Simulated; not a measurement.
Input and command of a plane-wave DFT calculation:

```yaml
crystal:
  lattice:
    - [3.9906825398, 0.0, 0.0]
    - [0.0, 3.9906825398, 0.0]
    - [0.0, 0.0, 3.9906825398]
  atoms:
    - { symbol: Ti, position: [0.0, 0.0, 0.0] }
    - { symbol: Pd, position: [0.0, 0.5, 0.5] }
    - { symbol: Pd, position: [0.5, 0.0, 0.5] }
    - { symbol: Pd, position: [0.5, 0.5, 0.0] }
basis:
  ecutwfc: 420
kpoints:
  mp_grid: { grid: [4, 4, 4] }
hamiltonian:
  xc: pbe
scf:
  occupations: { method: gaussian, width: 0.1 }
output:
  forces: true
  stress: true
  eigenvalues: true
```

```bash
dft run input.yaml --threads 1 --pin off --max-ram 2560MiB --backend cpu --events-out ev --progress --plain --runs-dir out
```

Processor: Intel(R) Xeon(R) 6975P-C (Granite Rapids), 1 thread, on a host shared with other jobs.

Question: Estimate time, memory and problem size.

Answer: About 0.89 s on 1 thread of Intel(R) Xeon(R) 6975P-C (Granite Rapids) (shared host), peak memory 0.37 GiB. It solves 40 bands at 10 k points (the mesh reduced by the symmetry that the task leaves, which can be less than the crystal's) with about 1237 plane waves, in 6 SCF iterations.
